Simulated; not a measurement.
# WC (Qusongite) (P-6m2): further runs

Runs on WC (Qusongite). Level: PBEsol. Tasks: band structure, phonons, elastic constants, density of states.

All numbers are computed with an electronic-structure code; they aren't measurements. Logs are shortened: lines on timing, memory, paths and dates and some standing lists are left out, and cuts for length are marked.

### Step 1. The crystal as given

The structure is hexagonal, space group P-6m2 (No. 187). The conventional cell has a = 2.907 Å, b = 2.907 Å, c = 2.837 Å, α = 90.00°, β = 90.00°, γ = 120.00°. W (site symmetry -6m2) is surrounded by 6 C at 2.20 Å. C (site symmetry -6m2) is surrounded by 6 W at 2.20 Å.

### Step 2. Band structure, PBEsol, spin-orbit coupling, no magnetisation

input.yaml

```yaml
crystal:
  lattice:
    - [2.9065, 0.0, 0.0]
    - [-1.45325, 2.5171028361, 0.0]
    - [0.0, 0.0, 2.8366]
  atoms:
    - { symbol: W, position: [0.0, 0.0, 0.0] }
    - { symbol: C, position: [0.6666666667, 0.3333333333, 0.5] }
hamiltonian:
  xc: pbesol
  pseudopotentials: { kind: paw_fr }
magnetization:
  noncollinear: true
  spin_orbit: true
kpoints:
  mp_grid: { grid: [10, 10, 9] }
  band_path:
    path:
      - [[0.0, 0.0, 0.0], [0.5, 0.0, 0.0], [0.3333333333, 0.3333333333, 0.0], [0.0, 0.0, 0.0], [0.0, 0.0, 0.5], [0.5, 0.0, 0.5], [0.3333333333, 0.3333333333, 0.5], [0.0, 0.0, 0.5]]
      - [[0.5, 0.0, 0.5], [0.5, 0.0, 0.0]]
      - [[0.3333333333, 0.3333333333, 0.0], [0.3333333333, 0.3333333333, 0.5]]
    npoints: 14
scf:
  occupations: { method: fermi_dirac, width: 0.05 }
  n_extra_bands: 6
output:
  forces: true
  stress: true
  eigenvalues: true
  fatbands: false
```

Potentials or basis: built-in PAW.

Started as:

```bash
> dft run input.yaml --threads 2 --pin off --max-ram 5632MiB --backend cpu --events-out ev --progress --plain --runs-dir out
```

Log:

```text
Warning: RAYON_NUM_THREADS=2 ignored (pool sized by the plan → 2); use --threads N
scf.n_extra_bands = 6 over 18 filled bands (N_el = 18.0): the run solves 24 bands
Engine: dft, aarch64-unknown-linux-gnu
Pseudopotentials: kind: paw_fr
Pseudopotential: W, paw_fr, valence charge 14, recommended cutoff 420 eV (normal), W.paw#standard-fr
Pseudopotential: C, paw_fr, valence charge 4, recommended cutoff 420 eV (normal), C.paw#standard-fr
Functional definition: PBEsol
  exchange = pbesol_x
  correlation = pbesol_c
non-collinear run that drives no moment, with spin-orbit: no starting moment large enough to seed its density (crystal.atoms[].spin), no starting occupations that ask for one, no magnetisation constraint and no magnetic field, so the semilocal B_xc is pinned to zero
Crystal: 2 atoms, lattice volume = 20.752 Å³
Basis set: ecut = 420 eV, 405 PW (Γ), exchange–correlation on 40×40×40 points (8 copies of the dense FFT grid, shifted against one another)
Bands: 24, of which v1, the nominal top of the filled ones, is band 18 counted from 1 (17 counted from 0)
Symmetry: 12 space group operations + 12 with time reversal
Magnetic group: BNS 187.210 (UNI 1440), of the structure as read, at distance tolerance 2.7e-5 Å
k-points: 70 of 900 (time reversal used)
Projection manifold: j_resolved (fully-relativistic pseudo-atomic orbitals)
Non-local potential: W, projectors of the file, l = 0: 3, l = 1: 4, l = 2: 4, l = 3: 2
Non-local potential: C, projectors of the file, l = 0: 2, l = 1: 4, l = 2: 2
PAW form: soft (Blöchl's): semilocal exchange-correlation on the pseudo side does not see the compensation charge
PAW frozen core: W, regenerated for the run's functional, and the local potential with it (the file was generated under x = pbe(κ = 0.804, μ = 0.2195149727645171), c = pbe(β = 0.06672455060314922))
PAW frozen core: C, regenerated for the run's functional, and the local potential with it (the file was generated under x = pbe(κ = 0.804, μ = 0.2195149727645171), c = pbe(β = 0.06672455060314922))
PAW one-centre angular grid: W, 590 points (default); XC on 64 Gauss nodes
PAW one-centre angular grid: C, 110 points (default); XC on 64 Gauss nodes
Initial density: superposition of atomic densities (chi_scale 0.1, normalization cell, long waves kept (reshape's long-wave potential 0.00 eV rms))
Initial wavefunctions: pseudopotential atomic-orbital guess
Functional: x = pbesol(κ = 0.804, μ = 0.12345679012345678), c = pbesol(β = 0.046)
SCF iter   1: F=—  HF=-10528.988968 eV  |F-HF|=—  |Δ(HF+E_count)|=         —  Δρ=1.29e-1  dr2=4.57e0  dr2_m=0.00e0 (ungated)  ethr=3.10e-3  |M|=0.00e0 ∫|m|=0.00e0 μB  |m|>n=0.0e0 m-floor=0.0e0 τ_xc=0.0e0  β_m=0.30  ⟨swp⟩=5.8  Hψ=8890  notcnv=0
preconditioner: auto → none  [metal: Δε(μ)=0.101 eV  Ē_g=10.092 eV  σ=0.050 eV  W_gap=0.41  n_scr=8 (ndim 8)  ℏωp=25.8 eV  f_vac=0.000  D(μ)=0.20/eV (n_scr^D=0)  sad-step TF]
SCF iter   2: F=—  HF=-10528.201428 eV  |F-HF|=—  |Δ(HF+E_count)|=   7.88e-1  Δρ=7.23e-2  dr2=1.39e0  dr2_m=0.00e0 (ungated)  ethr=3.10e-3  |M|=0.00e0 ∫|m|=0.00e0 μB  |m|>n=0.0e0 m-floor=0.0e0 τ_xc=0.0e0  β_m=0.48  ⟨swp⟩=2.4  Hψ=3095  notcnv=0  defer=105
SCF iter   3: F=—  HF=-10527.863753 eV  |F-HF|=—  |Δ(HF+E_count)|=   3.38e-1  Δρ=1.33e-2  dr2=1.51e-2  dr2_m=0.00e0 (ungated)  ethr=3.10e-3  |M|=0.00e0 ∫|m|=0.00e0 μB  |m|>n=0.0e0 m-floor=0.0e0 τ_xc=0.0e0  β_m=0.65  ⟨swp⟩=2.5  Hψ=2662  notcnv=0  defer=105
SCF iter   4: F=—  HF=-10527.866224 eV  |F-HF|=—  |Δ(HF+E_count)|=   2.47e-3  Δρ=2.69e-3  dr2=1.17e-3  dr2_m=0.00e0 (ungated)  ethr=8.37e-5  |M|=0.00e0 ∫|m|=0.00e0 μB  |m|>n=0.0e0 m-floor=0.0e0 τ_xc=0.0e0  β_m=0.65  ⟨swp⟩=2.6  Hψ=3414  notcnv=0  defer=107
SCF iter   5: F=—  HF=-10527.866087 eV  |F-HF|=—  |Δ(HF+E_count)|=   1.37e-4  Δρ=2.72e-4  dr2=5.16e-6  dr2_m=0.00e0 (ungated)  ethr=6.47e-6  |M|=0.00e0 ∫|m|=0.00e0 μB  |m|>n=0.0e0 m-floor=0.0e0 τ_xc=0.0e0  β_m=0.73  ⟨swp⟩=2.1  Hψ=2143  notcnv=0  defer=107
SCF iter   6: F=—  HF=-10527.866088 eV  |F-HF|=—  |Δ(HF+E_count)|=   1.16e-6  Δρ=3.14e-5  dr2=5.52e-8  dr2_m=0.00e0 (ungated)  ethr=5.56e-10  |M|=0.00e0 ∫|m|=0.00e0 μB  |m|>n=0.0e0 m-floor=0.0e0 τ_xc=0.0e0  β_m=0.80  ⟨swp⟩=9.1  Hψ=9606  notcnv=0
SCF iter   7: F=-10527.866088 eV  HF=-10527.866088 eV  |F-HF|=2.30e-9  |Δ(HF+E_count)|=   7.87e-9  Δρ=4.48e-6  dr2=3.32e-9  dr2_m=0.00e0 (ungated)  ethr=3.07e-10  |M|=0.00e0 ∫|m|=0.00e0 μB  |m|>n=0.0e0 m-floor=0.0e0 τ_xc=0.0e0  ⟨swp⟩=2.0  Hψ=5248  notcnv=0
SCF 1 converged in 7 iterations: F = -10527.866088 eV  dr2 = 3.32e-9
NSCF: frozen V_eff on 129 k-points
SCF converged after 7 iterations
Magnetization: |M| = 0.0000 μB,  M = (+0.0000, +0.0000, +0.0000) μB
Absolute magnetization: 0.0000 μB (∫|m|)
  site 0: m = (+0.0000, +0.0000, +0.0000) μB, |m| = 0.0000 μB  (R = 0.91 Å)
  site 1: m = (+0.0000, +0.0000, +0.0000) μB, |m| = 0.0000 μB  (R = 0.91 Å)
Free energy (F): -10527.866088 eV
Harris-Foulkes:  -10527.866088 eV  (|F-HF|=2.30e-9)
Internal energy: -10527.864300 eV  (E = F + TS)
E sigma→0 (E₀):  -10527.865194 eV
Entropy (-TS):   -0.001788 eV (-0.894 meV/atom)
Fermi energy:    20.473940 eV
--- Per-component energies (eV) ---
  E_band       = -63.589784
  E_kinetic    = 541.475410
  E_local      = -666.325686  (includes V_loc(G=0)·N_el)
  E_nonlocal   = 23.158581
  E_hartree    = 234.958666
  E_xc         = -314.182818
  E_vxc        = -299.875650  (∫ρ·V_xc dr)
  E_paw        = -8550.936476  (= ΣΔE_a)
  E_vpaw       = -131.938536  (= ΣTr[D̂ρ^β])
  E_aug_tail   = -0.000066  (compensation charges beyond the density's cutoff)
  E_ewald      = -1796.259643
  E_core_change = 0.247730  (= ΣΔE_core)
  E_smearing   = -0.001788  (= −TS)
  E_closure    = 0.000000  (closes the sum)
  Σ components = -10527.866088   (vs F -10527.866088, Δ=0.00e0)
--- Forces (eV/Å), atoms counted from 1 ---
  atom   1  W      0.00000000     0.00000000     0.00000000
  atom   2  C      0.00000000    -0.00000000     0.00000000
  max |Σ_I F_I| component: 2.98e-16 eV/Å
--- Stress (GPa, compression-positive) ---
       -3.436158       0.000000      -0.000000
        0.000000      -3.436158      -0.000000
       -0.000000      -0.000000      -4.763181
  P = ⅓ Tr σ = -3.8785 GPa (-38.785 kbar)
--- Band table (eV; the first three rows and the last of 70) ---
  k-point 0: bands = ["-53.2754", "-53.2754", "-24.5440", "-24.5440", "-14.6572", "-14.6572", "-14.5637", "-14.5637", "6.0220", "6.0220", "16.1068", "16.1068", "16.9504", "16.9504", "17.2585", "17.2585", "20.5190", "20.5190", "23.4915", "23.4915", "23.8850", "23.8850", "26.0355", "26.0355"]
  k-point 1: bands = ["-53.2706", "-53.2706", "-24.5586", "-24.5586", "-14.7317", "-14.7317", "-14.5537", "-14.5537", "6.3235", "6.3235", "15.9375", "15.9375", "17.0493", "17.1284", "17.3912", "17.3912", "20.5067", "20.5067", "22.6647", "22.6647", "22.6983", "23.1324", "26.3091", "26.5950"]
  k-point 2: bands = ["-53.2582", "-53.2582", "-24.5963", "-24.5963", "-14.9136", "-14.9136", "-14.5282", "-14.5282", "7.1642", "7.1642", "15.1310", "15.1310", "17.3855", "17.5659", "17.7450", "17.7450", "20.9400", "20.9400", "21.1855", "21.5091", "21.5091", "21.7023", "26.3352", "26.5869"]
  k-point 69: bands = ["-53.1703", "-53.1703", "-24.8431", "-24.8279", "-15.3130", "-15.2992", "-15.1547", "-15.0945", "9.5045", "9.5637", "13.3575", "13.4561", "14.7476", "15.1841", "18.3568", "18.5969", "19.6423", "19.8424", "24.8167", "24.8811", "26.7564", "26.9025", "27.3513", "27.8362"]
```

bands.tsv:

```text
[... 151 lines left out ...]
```

Run time: 9.1 s. Hardware: 2 threads of Arm Neoverse V1, shared host; peak memory 0.4 GiB.

What came out:

```yaml
Free_energy: -10527.8661 eV
Pressure: -3.9 GPa
Band_gap_on_the_k_mesh: none (metal or under the smearing width)
```

Levels at the corners of the path, in eV from the Fermi level:
| point | band 15 | band 16 | band 17 | band 18 | band 19 | band 20 | band 21 | band 22 |
| --- | --- | --- | --- | --- | --- | --- | --- | --- |
| Γ | -3.22 | -3.22 | 0.05 | 0.05 | 3.02 | 3.02 | 3.41 | 3.41 |
| M | -3.61 | -3.61 | -0.48 | -0.48 | 2.31 | 2.31 | 4.37 | 4.37 |
| K | -3.55 | -3.41 | 0.36 | 0.70 | 0.76 | 1.20 | 2.03 | 2.11 |
| Γ | -3.22 | -3.22 | 0.05 | 0.05 | 3.02 | 3.02 | 3.41 | 3.41 |
| A | -2.00 | -2.00 | -0.87 | -0.87 | -0.31 | -0.31 | 3.59 | 3.59 |
| L | -4.25 | -4.25 | 0.23 | 0.23 | 4.39 | 4.39 | 5.24 | 5.24 |
| H | -1.86 | -1.61 | -0.72 | -0.52 | 4.29 | 4.37 | 6.33 | 6.58 |
| A | -2.00 | -2.00 | -0.87 | -0.87 | -0.31 | -0.31 | 3.59 | 3.59 |
| L | -4.25 | -4.25 | 0.23 | 0.23 | 4.39 | 4.39 | 5.24 | 5.24 |
| M | -3.61 | -3.61 | -0.48 | -0.48 | 2.31 | 2.31 | 4.37 | 4.37 |
| K | -3.55 | -3.41 | 0.36 | 0.70 | 0.76 | 1.20 | 2.03 | 2.11 |
| H | -1.86 | -1.61 | -0.72 | -0.52 | 4.29 | 4.37 | 6.33 | 6.58 |

Caveat: the PAW data sets come from PBE, with cores solved anew for the run's functional, which leaves a small shift of forces and pressure.

(Continued in part 2 of 2.)
